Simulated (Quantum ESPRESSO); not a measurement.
# TiMo: changing the dispersion correction

The cell as given:

```cif
data_structure
_symmetry_space_group_name_H-M 'Cmmm'
_symmetry_Int_Tables_number 65
_cell_length_a 3.1871
_cell_length_b 4.7208
_cell_length_c 4.2507
_cell_angle_alpha 90.000
_cell_angle_beta 90.000
_cell_angle_gamma 90.000
_cell_volume 63.96
loop_
_atom_site_label
_atom_site_type_symbol
_atom_site_symmetry_multiplicity
_atom_site_Wyckoff_symbol
_atom_site_fract_x
_atom_site_fract_y
_atom_site_fract_z
_atom_site_occupancy
Mo1 Mo 2 a 0.00000 0.00000 0.00000 1
Ti1 Ti 2 c 0.50000 0.00000 0.50000 1
```

The cell comes from a database or a generator and needn't be the stable form of this composition.

Kept alike: task relaxation of cell and atoms; functional PBEsol; k mesh 10 × 10 × 6; occupations fermi-dirac, width 0.05 eV; no spin polarisation. Program: Quantum ESPRESSO, GBRV 1.5 PBEsol, cutoff 612 eV. The mesh is that of the run's cell of 2 atoms. No spin-orbit coupling.

```csv
dispersion correction,first edge of the run's cell (Å),third edge of the run's cell (Å)
D3(zero),2.761,4.235
D3(BJ),2.764,4.195
D4,2.779,4.219
none,2.789,4.236
rVV10,2.773,4.216
```

The relaxations keep at least the cell's symmetry (Cmmm). For a metal such a mesh leaves the last digits unconverged.

Q: What does the dispersion correction change here?

A: The first edge of the run's cell runs from 2.761 (D3(zero)) to 2.789 Å (none). The third edge of the run's cell runs from 4.195 (D3(BJ)) to 4.236 Å (none).

Every dispersion correction shortens both edges relative to plain PBEsol, but only slightly, and with D3(zero) the third edge barely moves (4.235 against 4.236 Å), a difference too small to interpret. This is expected for a transition-metal alloy, where cohesion comes mainly from partly filled, overlapping d bands and dispersion adds only a weak extra attraction. The response is not a uniform compression: D3(zero) gives the shortest first edge, whereas D3(BJ) contracts both edges clearly. Since these two differ chiefly in their short-range damping, the contrast probably reflects how each treats close metal neighbours rather than a directional van der Waals bond in TiMo.

Conduction electrons screen the fluctuating dipoles, so pairwise terms built on atomic coefficients can overestimate the attraction in a metal. PBEsol already tends to describe the lattices of dense solids well, and the shorter edges are therefore no evidence of a better structure. Nor do the two edges fix the volume change, because the angle within the centred plane can relax as well.

Timing: 5 timed runs behind this (inputs of 2 atoms) took 3.3 to 13 min of wall time each (median 12 min), on 2 MPI ranks of Arm Neoverse V2. For example: PBEsol+D3 cell relaxation, 3.9 min; PBEsol+D3(BJ) cell relaxation, 12 min; PBEsol+D4 cell relaxation, 12 min; PBEsol cell relaxation, 13 min. The times give a sense of scale, and aren't a controlled comparison. The hosts were shared, so the times are rough. The version of Quantum ESPRESSO was 7.5.
